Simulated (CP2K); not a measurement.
The system is NaTiO2.

```
Ti Na O
1.0
     5.67240    0.00000    0.00000
     4.87210    2.90496    0.00000
     4.87210    1.34224    2.57627
Ti Na O
1 1 2
Direct
  0.50000 0.50000 0.50000
  0.00000 0.00000 0.00000
  0.23620 0.23620 0.23620
  0.76380 0.76380 0.76380
```

The cell comes from a database or a generator and needn't be the stable form of this composition.

Base run:

| Item | Value |
| --- | --- |
| Program | CP2K 2026.2 |
| Functional | HLE16 |
| Potentials or basis | POTENTIAL_UZH Ti GTH-PBE-q12, Na GTH-PBE-q9, O GTH-PBE-q6; TZVP-MOLOPT-PBE-GTH basis |
| Density cutoff | 19048 eV |
| k mesh | 10 × 10 × 10 |
| Occupations | fermi-dirac, width 0.05 eV |
| Spin | no spin polarisation |

Its results: band gap on the k mesh none (metal or under the smearing width); pressure -19.3 GPa; largest force 1.531 eV/Å.

Task: After a change of settings the same cell gave: band gap on the k mesh none (metal or under the smearing width); pressure -2.3 GPa; largest force 0.048 eV/Å. Which change was it?
A. functional from HLE16 to r2SCAN
B. functional from HLE16 to vdW-DF2
C. functional from HLE16 to LDA
D. functional from HLE16 to PBEsol

Result: D.

Caveats: the potentials were made for another functional, which shifts forces and pressure; the basis of atomic orbitals isn't converged, which shifts pressures, moduli and gaps; an odd number of electrons without spin polarisation forces a metal; a magnetic or distorted state may lie lower; semilocal functionals often make such compounds metallic where correlation or magnetic order opens a gap, which also shifts bond lengths; the potentials were made for a functional far from this one (some runs).

Runs at the PBE level aren't shown here.

Cost: 6 timed runs behind this (inputs of 4 atoms) needed 6.4 to 14 min of wall time each (median 7.1 min), on one thread of Arm Neoverse V1. For example: LDA band structure, 6.4 min; PBEsol band structure, 6.7 min; vdW-DF2 single point, 7 min; HLE16 single point, 10 min; r2SCAN band structure, 14 min. Launch command of the longest: `OMP_NUM_THREADS=1 cp2k.psmp -i natio2_bands.inp -o natio2_bands.out`. This isn't a like-for-like benchmark. The hosts were shared with other jobs, which can slow a run.
